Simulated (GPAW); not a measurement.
# Ge (Fd-3m) in GPAW: settings compared, part 2 of 3

GPAW 26.7.0.

## (3) Equation of state, r2SCAN+D4

The input, run.py:

```python
from ase import Atoms
from ase.calculators.mixing import SumCalculator
from ase.eos import EquationOfState
from ase.io import Trajectory
from ase.units import GPa
from dftd4.ase import DFTD4
from gpaw import GPAW, PW

atoms = Atoms(['Ge', 'Ge'],
              cell=[[0.0, 2.82891, 2.82891],
                    [2.82891, 0.0, 2.82891],
                    [2.82891, 2.82891, 0.0]],
              scaled_positions=[[0.75, 0.75, 0.75],
                                [0.5, 0.5, 0.5]],
              pbc=True)

traj = Trajectory('eos.traj', 'w')
volumes, energies = [], []
for x in [0.94, 0.96, 0.98, 1.0, 1.02, 1.04, 1.06]:
    a = atoms.copy()
    a.set_cell(atoms.cell * x**(1 / 3), scale_atoms=True)
    calc = GPAW(mode=PW(600),
                xc='MGGA_X_R2SCAN+MGGA_C_R2SCAN',
                kpts={'size': (8, 8, 8), 'gamma': True},
                occupations={'name': 'fermi-dirac', 'width': 0.05},
                nbands=11,
                convergence={'density': 1e-05, 'energy': 1e-05},
                maxiter=150,
                txt=f'eos-{x:.2f}.txt')
    a.calc = SumCalculator([calc, DFTD4(method='r2scan')])
    energies.append(a.get_potential_energy())
    volumes.append(a.get_volume())
    p = -a.get_stress()[:3].mean() / GPa
    calc.write(f'eos-{x:.2f}.gpw')
    traj.write(a)
    print(f'{x:.2f} {volumes[-1]:10.4f} A^3 {energies[-1]:14.6f} eV {p:9.3f} GPa', flush=True)

v0, e0, B = EquationOfState(volumes, energies, eos='birchmurnaghan').fit()
print(f'V0 = {v0:.4f} A^3, E0 = {e0:.6f} eV, B0 = {B / GPa:.2f} GPa')
```

Potentials or basis: GPAW PAW data sets (gpaw-data 1.2.1), pw.

On the command line:

```console
$ OMP_NUM_THREADS=1 python run.py
```

Output:

```text
__  _  _
 | _ |_)|_||  |
 |__||  | ||/\| - 26.7.0

Input parameters:
  mode=PW(ecut=600.0),
  convergence={'density': 1e-05, 'energy': 1e-05},
  kpts=MonkhorstPack(size=(8, 8, 8), gamma=True),
  maxiter=150,
  nbands=11,
  occupations=Occupations(name='fermi-dirac', width=0.05),
  xc=XC(name='MGGA_X_R2SCAN+MGGA_C_R2SCAN')

Diagonalizing LCAO Hamiltonian
Converting LCAO to pw mode

           Ge

       Ge

Atoms  # Å, Bohr magnetons
|   | symbol |        x |        y |        z |    initial magnetic moments |
|---|--------|----------|----------|----------|-----------------------------|
| 0 |     Ge | 4.156741 | 4.156741 | 4.156741 | ( 0.0000,  0.0000,  0.0000) |
| 1 |     Ge | 2.771161 | 2.771161 | 2.771161 | ( 0.0000,  0.0000,  0.0000) |

Unit cell  # Å
| periodic |        x |        y |        z |  lengths |    angles |
|----------|----------|----------|----------|----------|-----------|
|      yes | 0.000000 | 2.771161 | 2.771161 | 3.919013 | 60.000000 |
|      yes | 2.771161 | 0.000000 | 2.771161 | 3.919013 | 60.000000 |
|      yes | 2.771161 | 2.771161 | 0.000000 | 3.919013 | 60.000000 |

Number of symmetries: 24
Symmetry operations  # r_c * U_cc + t_c -> r_c
|    | kind |            matrix            |
|----|------|------------------------------|
|  0 |  E   |  1, 0, 0,  0, 1, 0,  0, 0, 1 |
|  1 |  σ   |  1, 0, 0,  0, 0, 1,  0, 1, 0 |
|  2 |  σ   |  1, 0,-1,  0, 1,-1,  0, 0,-1 |
|  3 |  C3  |  1, 0,-1,  0, 0,-1,  0, 1,-1 |
|  4 |  C3  |  1,-1, 0,  0,-1, 1,  0,-1, 0 |
|  5 |  σ   |  1,-1, 0,  0,-1, 0,  0,-1, 1 |
|  6 |  σ   |  0, 1, 0,  1, 0, 0,  0, 0, 1 |
|  7 |  C3  |  0, 1, 0,  0, 0, 1,  1, 0, 0 |
|  8 |  C2  |  0, 1,-1,  1, 0,-1,  0, 0,-1 |
|  9 |  S4  |  0, 1,-1,  0, 0,-1,  1, 0,-1 |
| 10 |  C3  |  0, 0, 1,  1, 0, 0,  0, 1, 0 |
| 11 |  σ   |  0, 0, 1,  0, 1, 0,  1, 0, 0 |
| 12 |  S4  |  0, 0,-1,  1, 0,-1,  0, 1,-1 |
| 13 |  C3  |  0, 0,-1,  0, 1,-1,  1, 0,-1 |
| 14 |  S4  |  0,-1, 1,  1,-1, 0,  0,-1, 0 |
| 15 |  C2  |  0,-1, 1,  0,-1, 0,  1,-1, 0 |
| 16 |  C3  |  0,-1, 0,  1,-1, 0,  0,-1, 1 |
| 17 |  S4  |  0,-1, 0,  0,-1, 1,  1,-1, 0 |
| 18 |  S4  | -1, 1, 0, -1, 0, 1, -1, 0, 0 |
| 19 |  C3  | -1, 1, 0, -1, 0, 0, -1, 0, 1 |
| 20 |  C3  | -1, 0, 1, -1, 1, 0, -1, 0, 0 |
| 21 |  S4  | -1, 0, 1, -1, 0, 0, -1, 1, 0 |
| 22 |  σ   | -1, 0, 0, -1, 1, 0, -1, 0, 1 |
| 23 |  C2  | -1, 0, 0, -1, 0, 1, -1, 1, 0 |

BZ-sampling:
  Number of BZ points: 512
  Number of IBZ points: 29

  Monkhorst-Pack size: [8, 8, 8]
  Monkhorst-Pack shift: [0.0625, 0.0625, 0.0625]

K-points  # in reciprocal-cell coordinates
|     |                                coordinates |     weight |
|-----|--------------------------------------------|------------|
|   0 | (  0.00000000,   0.00000000,   0.00000000) | 0.00195312 |
|   1 | (  0.12500000,   0.12500000,   0.00000000) | 0.01171875 |
|   2 | (  0.12500000,   0.12500000,   0.12500000) | 0.01562500 |
|   3 | (  0.25000000,   0.12500000,   0.12500000) | 0.02343750 |
|   4 | (  0.25000000,   0.25000000,   0.00000000) | 0.01171875 |
|   5 | (  0.25000000,   0.25000000,   0.12500000) | 0.04687500 |
|   6 | (  0.25000000,   0.25000000,   0.25000000) | 0.01562500 |
|   7 | (  0.37500000,   0.25000000,  -0.37500000) | 0.04687500 |
|   8 | (  0.37500000,   0.25000000,   0.12500000) | 0.04687500 |
|   9 | (  0.37500000,   0.25000000,   0.25000000) | 0.04687500 |
| ... |                                            |            |
|  28 | (  0.50000000,   0.50000000,   0.50000000) | 0.00781250 |

Plane wave coefficients: 1433
Cutoff: 600.0 eV

Spin-components: 1 (collinear spins)
Bands:           11
Projectors:      10
Spin-degeneracy: 2
Datatype:        complex128

Parallelization:
  kpt:    1
  domain: 1
  band:   1

Density:
  Valence electrons: 8.0
  Components: 1
  Grid points: [24 24 24]
  Charge: 0.0  # |e|

Potential:
  Grid points: [24 24 24]

species:
  Ge:
    name:    Germanium
    Z:       32.0
    valence: 4
    core:    28
    charge:  0.0  # [|e|]
    compensation charges:
      type: gauss
      rc: 0.32  # [Å]
      lmax: 2
    cutoffs:
      filter: 1.77  # [Å]
      core: 3.42  # [Å]
    projectors
    | kind |    occ | energy [eV] | rcut [Å] |
    |------|--------|-------------|----------|
    |   4s |  2.000 |     -11.726 |    1.005 |
    |   4p |  2.000 |      -3.896 |    1.005 |
    |    s |        |      15.485 |    1.005 |
    |    p |        |      23.315 |    1.005 |
    |    d |        |       0.000 |    1.005 |

    Using partial waves for Ge as LCAO basis

Reference energy: -114195.275705  # eV

eigensolver:
  PPCG
  Converge bands: occupied
  niter=2

density mixing:
  MSR1-Mixer
  Pratt-step length: 0.05
  Maximum mixing coefficient: 0.75
  Old densities: 10
  SVD Regularization: 0.005
  Good broyden scale: 1.0
  Trust region scale: 1.0
  Backstep threshold: 4.0
  History deletion threshold: 6.0
  Fourier metric: weight=20.0, sigma=0.015

occupation numbers:
  Fermi-Dirac:
    width: 0.0500  # eV

poisson solver:
  ecut: 4800.0  # eV

xc functional:
  name: MGGA_X_R2SCAN+MGGA_C_R2SCAN with 2 nearest neighbor stencil

convergence criteria:
- Maximum integral of absolute [dens]ity change: 1e-05 electrons / valence electron
- Maximum [total energy] change in last 3 cyles: 1e-05 eV / valence electron
- Maximum integral of absolute [eigenst]ate change: 4e-08 eV^2 / valence electron
maximum number of iterations: 150

SCF iterations
|iter     | |      energy | eigst |  dens |
|---------|-|-------------|-------|-------|
|iter:   1| |  -25.719586 | -0.40 |       |
|iter:   2| |  -24.874306 | -2.10 | -0.91 |
|iter:   3| |  -24.906651 | -1.73 | -0.91 |
|iter:   4| |  -24.914764 | -3.44 | -1.44 |
|iter:   5| |  -24.914915 | -3.93 | -2.36 |
|iter:   6| |  -24.914974 | -4.99 | -3.00 |
|iter:   7| |  -24.914975c| -6.57 | -3.84 |
|iter:   8| |  -24.914975c| -7.91c| -4.46 |
|iter:   9| |  -24.914975c| -8.51c| -5.04c|

Converged in 9 steps
Energy contributions relative to reference atoms: (reference = -114195.275705)

Energy contributions:
  Kinetic:          31.452823
  Coulomb:         -27.203287
  Zero:             -0.060664
  External:          0.000000
  Xc:              -29.103839
  Entropy:          -0.000017
  Spinorbit:         0.000000
  ----------------------------
  Free energy:     -24.914984
  Extrapolated:    -24.914975

dipole moment: (3.733825, 3.733825, 3.733825)  # |e|*Ang

Fermi level: 6.774
Eigenvalues  # (at kpt = [0.000, 0.000, 0.000])
| band index |      eig [eV] | occ [0-2] |
|------------|---------------|-----------|
|          0 |        -7.333 |     2.000 |
|          1 |         6.457 |     1.997 |
|          2 |         6.457 |     1.997 |
|          3 |         6.457 |     1.997 |
|          4 |         7.549 |     0.000 |
|          5 |         9.214 |     0.000 |
|          6 |         9.214 |     0.000 |
|          7 |         9.214 |     0.000 |
|          8 |        13.747 |     0.000 |
|          9 |        16.428 |     0.000 |
|         10 |        16.428 |     0.000 |

Gap: 0.691 eV
Transition (v -> c):
  (s=0, k=0, n=3, [0.00, 0.00, 0.00]) -> (s=0, k=28, n=4, [0.50, 0.50, 0.50])
Direct/indirect transitions are different
Direct gap: 1.092 eV
Transition at: (s=0, k=0, n=3, [0.00, 0.00, 0.00])

Stress tensor  # eV/Ang^3
|         x |         y |         z |
|-----------|-----------|-----------|
| -0.038696 | -0.000000 |  0.000000 |
| -0.000000 | -0.038696 | -0.000000 |
|  0.000000 | -0.000000 | -0.038696 |

# Writing to eos-0.94.gpw (mode='')
```

eos-0.96.txt:

```text
SCF iterations
|iter     | |      energy | eigst |  dens |
|---------|-|-------------|-------|-------|
|iter:   1| |  -25.761740 | -0.40 |       |
|iter:   2| |  -24.903648 | -2.10 | -0.91 |
|iter:   3| |  -24.919949 | -1.65 | -0.91 |
|iter:   4| |  -24.944191 | -3.16 | -1.21 |
|iter:   5| |  -24.944339 | -4.34 | -2.35 |
[... 40 lines left out ...]
  (s=0, k=0, n=3, [0.00, 0.00, 0.00]) -> (s=0, k=28, n=4, [0.50, 0.50, 0.50])
Direct/indirect transitions are different
Direct gap: 0.874 eV
Transition at: (s=0, k=0, n=3, [0.00, 0.00, 0.00])

Stress tensor  # eV/Ang^3
|         x |         y |         z |
|-----------|-----------|-----------|
| -0.026028 |  0.000000 |  0.000000 |
|  0.000000 | -0.026028 |  0.000000 |
|  0.000000 |  0.000000 | -0.026028 |

# Writing to eos-0.96.gpw (mode='')
```

Wall time 3.4 min (1 thread of Arm Neoverse V2, shared host); peak memory 0.43 GiB.

Results:

| Property | Result |
| --- | --- |
| Equilibrium volume | 22.66 Å³/atom (rough: see the caveat) |
| Bulk modulus | 74 GPa (rough) |

Energy against volume, from the lowest point:
```
volume (Å³/atom)  energy (meV/atom)
          21.281              21.98
          21.733               9.49
          22.186               2.35
          22.639               0.00
          23.092               1.88
          23.545               7.44
          23.997              16.16
```

Caveat: the PAW data sets were made with another functional, which shifts forces and pressure a little.

## (4) Equation of state, optPBE-vdW

The input, run.py:

```python
from ase.eos import EquationOfState
from ase.io import Trajectory
from ase.spacegroup import crystal
from ase.units import GPa
from gpaw import GPAW, PW

# Ge 8a
atoms = crystal(['Ge'],
                basis=[[0.25, 0.25, 0.25]],
                spacegroup=227, setting=1,  # Fd-3m
                cellpar=[5.65782, 5.65782, 5.65782, 90.0, 90.0, 90.0],
                primitive_cell=True)

traj = Trajectory('eos.traj', 'w')
volumes, energies = [], []
for x in [0.94, 0.96, 0.98, 1.0, 1.02, 1.04, 1.06]:
    a = atoms.copy()
    a.set_cell(atoms.cell * x**(1 / 3), scale_atoms=True)
    calc = GPAW(mode=PW(600),
                xc={'name': 'optPBE-vdW', 'backend': 'libvdwxc'},
                kpts={'size': (8, 8, 8), 'gamma': True},
                occupations={'name': 'fermi-dirac', 'width': 0.05},
                nbands=11,
                convergence={'density': 1e-05, 'energy': 1e-05},
                maxiter=150,
                txt=f'eos-{x:.2f}.txt')
    a.calc = calc
    energies.append(a.get_potential_energy(force_consistent=True))
    volumes.append(a.get_volume())
    calc.write(f'eos-{x:.2f}.gpw')
    traj.write(a)
    print(f'{x:.2f} {volumes[-1]:10.4f} A^3 {energies[-1]:14.6f} eV', flush=True)

v0, e0, B = EquationOfState(volumes, energies, eos='birchmurnaghan').fit()
print(f'V0 = {v0:.4f} A^3, E0 = {e0:.6f} eV, B0 = {B / GPa:.2f} GPa')
```

On the command line:

```console
$ OMP_NUM_THREADS=1 python run.py
```

Run time: 49 s. Hardware: 1 thread of Arm Neoverse V2, shared host; peak memory 0.32 GiB.

The run converged. Its results:

- Equilibrium volume: 24.47 Å³/atom (rough: see the caveat)
- Bulk modulus: 52 GPa (rough)

Energy against volume, from the lowest point:
```csv
volume (Å³/atom),energy (meV/atom)
21.281,91.23
21.733,63.68
22.186,41.88
22.639,25.18
23.092,12.92
23.545,4.73
23.997,0.00
```

Caveat: the minimum lies near or beyond the end of the volumes run; the PAW data sets were made with another functional, which shifts forces and pressure a little.

(Part 2 of 3 ends here.)
